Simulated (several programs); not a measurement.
**GaAgTeSe (I2_12_12_1) from semi-empirical methods to plane-wave DFT**

GaAgTeSe (I2_12_12_1) from a database of computed structures, relaxed with r2SCAN in the unnamed code, was computed with several methods. It is orthorhombic, I2_12_12_1 (No. 24); a = 6.099 Å, b = 6.309 Å, c = 11.519 Å in the conventional setting, 27.70 Å³ an atom. Ga is surrounded by 2 Se at 2.45 Å and 2 Te at 2.62 Å; Ag is surrounded by 2 Se at 2.69 Å and 2 Te at 2.77 Å; Te is surrounded by 2 Ga at 2.62 Å and 2 Ag at 2.77 Å; Se is surrounded by 2 Ga at 2.45 Å and 2 Ag at 2.69 Å. Spin-unpolarised throughout; all numbers are computed.

```cif
data_structure
_symmetry_space_group_name_H-M 'I2_12_12_1'
_symmetry_Int_Tables_number 24
_cell_length_a 6.0986
_cell_length_b 6.3092
_cell_length_c 11.5187
_cell_angle_alpha 90.000
_cell_angle_beta 90.000
_cell_angle_gamma 90.000
_cell_volume 443.21
loop_
_atom_site_label
_atom_site_type_symbol
_atom_site_symmetry_multiplicity
_atom_site_Wyckoff_symbol
_atom_site_fract_x
_atom_site_fract_y
_atom_site_fract_z
_atom_site_occupancy
Ga1 Ga 4 c 0.00000 0.25000 0.88142 1
Ag1 Ag 4 c 0.50000 0.75000 0.88972 1
Te1 Te 4 a 0.76399 0.50000 0.75000 1
Se1 Se 4 b 0.25000 0.46199 0.00000 1
```

Gaps and times are for a single point on this cell; volume and bulk modulus come from each method's own relaxation or energy curve at fixed shape, which is too stiff where a cell has free coordinates or axes. Times are rough, from shared hosts (Arm Neoverse V1; Arm Neoverse V2), and each method has its own mesh and cell size. A double dagger marks a value from a curve with shape and coordinates held. PM7 (MOPAC): levels, charges or heat of formation failed a check of plausibility, so no values are given. A star marks a curve whose lowest point is an end point. PM6 (MOPAC), PM7 (MOPAC), GFN1-xTB (tblite), GFN2-xTB (tblite) treat a cluster of cells at its zone centre, which samples few k points: where these miss a band edge, the gap comes out too large for that reason alone. Gaps from k meshes are read at a limited set of points (mesh, symmetry points, PBE's band edges), so each method's own least gap may be somewhat smaller. xTB and the PM methods were fitted mostly to molecules, and can miss a solid's gap by electronvolts. Minimal bases can be far off for gaps. Times of the plane-wave rungs are withheld (a dash), since they come from other jobs, hosts and meshes; the meshes of hybrids and Hartree-Fock don't converge their gaps to the digits shown. GLLB-SC's gap includes the derivative discontinuity. d marks a direct gap, i an indirect one (no mark: not told apart), a dash a value that wasn't computed or didn't pass its checks.

| method | kind | gap (eV) | own volume (Å³/atom) | bulk modulus (GPa) | atoms computed | processor time |
| --- | --- | --- | --- | --- | --- | --- |
| PM7 (MOPAC) | semi-empirical | – | – | – | cluster | – |
| GFN1-xTB (tblite) | tight binding | 0.71 | 26.90‡ | 67‡ | cluster | – |
| GFN2-xTB (tblite) | tight binding | 2.03 | 30.76*‡ | – | cluster | – |
| light PBE (260 eV, its own mesh) | light plane-wave | 0.33 d | – | – | 8 | 6.8 s |
| PM6 (MOPAC) | semi-empirical | 2.45 | – | – | cluster | – |
| PBE/SZV (CP2K) | small basis | 0.29 d | – | – | 8 | – |
| PBE/DZVP (CP2K) | small basis | 0.34 d | – | – | 8 | – |
| PBE | semilocal | 0.34 d | 28.62 | 46‡ | 8 | – |
| r2SCAN | semilocal | 0.79 d | 27.70 | 53‡ | 8 | – |
| GLLB-SC (GPAW) | model potential | 0.98 | – | – | 8 | – |
| HSE06 | hybrid | 1.28 d | – | – | 8 | – |
| PBE0 | hybrid | 1.88 d | – | – | 8 | – |

Against HSE06 (1.28 eV) the nearest gap at the points sampled is that of GLLB-SC (GPAW) (-0.31 eV) and the farthest that of PM6 (MOPAC) (+1.17 eV). HSE06 is only a yardstick of convenience, and nearness to it can be luck.

Volumes against r2SCAN's: PBE +3.3 %.

No spin-orbit coupling is included; it can move band edges with weight on the heavy atoms by tenths of an eV.
